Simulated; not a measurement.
Crystal: TlI.

```
CELL_PARAMETERS angstrom
4.19800 0.00000 0.00000
0.00000 4.19800 0.00000
0.00000 0.00000 4.19800
ATOMIC_POSITIONS crystal
Tl 0.00000 0.00000 0.00000
I 0.50000 0.50000 0.50000
```

Base run:

```yaml
Program: an electronic-structure code
Functional: PBEsol
Potentials_or_basis: all-electron LAPW, scalar-relativistic
Cutoff: 128 eV (chosen from the basis error)
Basis_error_allowed: 0.001 eV/atom
k_mesh: 6 × 6 × 6
Occupations: fermi-dirac, width 0.05 eV
Spin: no spin polarisation
```

Its results: band gap on the k mesh 1.52 eV, indirect (least direct gap 1.86 eV); pressure -0.9 GPa.

Question: The run is repeated on the same cell with these changes: k mesh from 6 × 6 × 6 to 4 × 4 × 4. What comes out?

Answer: Band gap on the k mesh 1.59 eV, indirect (least direct gap 1.85 eV); pressure -0.7 GPa.

Caveats: spin-orbit coupling is left out, which as a rule narrows the gap of such compounds by several tenths of an eV.

A k mesh can miss the band edges.

Of two timed runs behind this (PBEsol band structure; inputs of 2 atoms), the shorter took 6.2 s of wall time and the longer 12 s, on one thread of Arm Neoverse V1 or Intel Xeon Platinum 8488C (Sapphire Rapids). The hosts were shared, and the program was a development build.
